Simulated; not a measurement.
Stress against strain in MgS

```
CELL_PARAMETERS angstrom
0.00000 2.60165 2.60165
2.60165 0.00000 2.60165
2.60165 2.60165 0.00000
ATOMIC_POSITIONS crystal
Mg 0.00000 0.00000 0.00000
S 0.50000 0.50000 0.50000
```

Atoms are numbered in the order listed.

The cell is COD entry 9008672, as deposited and not checked against the literature; nothing was relaxed.

Level of theory: DFT, PBE, all-electron LAPW, scalar-relativistic.

Numerical set-up: a Γ-centred 8×8×8 k mesh, Fermi–Dirac smearing of 0.01 eV, basis error target 0.25 meV/atom, no spin polarisation.

The strain is applied along the Cartesian axes of the cell as listed (the other components stay zero). Fractional coordinates are held (clamped ions).

σ is the change of stress from the unstrained cell, whose pressure is 1.15 GPa (positive in compression); in σ tension is positive, so slopes are stress–strain coefficients at that pressure.

Only quantities that a quadratic follows smoothly over the whole series are listed; rougher ones are left out.

```
    εzz  σzz (GPa)  σxx (GPa)
-0.0300      -5.36      -1.38
-0.0100      -1.59      -0.44
 0.0000       0.00       0.00
 0.0100       1.41       0.42
 0.0200       2.65       0.83
 0.0300       3.75       1.22
```

**Question.** Fit the series and read off the stiffness at zero strain.

**Answer.** Least-squares fits y = p0 + p1 x + p2 x² to the rows give σzz (GPa): p1 = 151, p2 = -890; σxx (GPa): p1 = 43.3, p2 = -88. So C11 = 151 GPa and C12 = 43 GPa, which gives B = (C11 + 2 C12)/3 = 79 GPa.

**Question.** One run, at εzz = -0.0200, is withheld. Predict its row.

**Answer.** The fits give -3.39, -0.90; the run gave -3.37, -0.90.

Run times: 7 timed runs behind this (inputs of 2 atoms) needed 6.5 to 12 s of wall time each (median 11 s), on one thread of Arm Neoverse V1 or Arm Neoverse V2. Launch command: `dft run input.yaml --threads 1 --pin off --max-ram 3072MiB --backend cpu --events-out ev --progress --plain --runs-dir out`. The hosts were shared, and the program was a development build.
